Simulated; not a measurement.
**VS: rattling a relaxed structure**

It was relaxed at this level from a cell as deposited in COD.

Method: DFT PBE, scalar-relativistic, plane waves, PAW. Settings: cutoff 420 eV, Γ-centred mesh 8×12×8 on the computed 8-atom cell, Gaussian smearing of 0.10 eV; no spin polarisation.

The cell below (8 atoms, space group Pnma (No. 62)) is relaxed within its symmetry.

```cif
data_structure
_symmetry_space_group_name_H-M 'P 1'
_symmetry_Int_Tables_number 1
_cell_length_a 5.8355
_cell_length_b 3.2077
_cell_length_c 5.7959
_cell_angle_alpha 90.000
_cell_angle_beta 90.000
_cell_angle_gamma 90.000
_cell_volume 108.49
loop_
_atom_site_label
_atom_site_type_symbol
_atom_site_fract_x
_atom_site_fract_y
_atom_site_fract_z
_atom_site_occupancy
V1 V 0.01152 0.25000 0.80437 1
V2 V 0.48848 0.75000 0.30437 1
V3 V 0.51152 0.25000 0.69563 1
V4 V 0.98848 0.75000 0.19563 1
S1 S 0.21797 0.25000 0.42369 1
S2 S 0.28203 0.75000 0.92369 1
S3 S 0.71797 0.25000 0.07631 1
S4 S 0.78203 0.75000 0.57631 1
```

For the test it was strained at random (σ = 1.5 % a component), the atoms were moved at random (σ = 0.05 Å), and all was relaxed again on a coarse 6×4×4 mesh (in the run’s order of axes) with 0.20 eV smearing, with no symmetry imposed.

No Hubbard U is applied to the 3d shell of V. Trial moments died out on the coarse mesh, so the last step has no spin; another magnetic start might hold.

Task: What happens?

Result: It returns, within 1 meV/atom of the unmoved cell on that mesh and with the same symmetry when read at 0.1 Å. So it is stable against the distortions that fit this cell and that this random move excites. Modes that don't fit the cell aren't tested.

Wall times with 8 atoms in the input, where recorded: PBE single point (2 runs), 7.1 to 28 s each; PBE cell relaxation (2 runs), 74 s to 3.2 min each. They ran on one thread of Intel Xeon 6975P-C (Granite Rapids). Launch command: `dft run input.yaml --threads 1 --pin off --max-ram 2560MiB --backend cpu --events-out ev --progress --plain --runs-dir out`. This isn't a like-for-like benchmark. The hosts were shared, and the program was a development build.
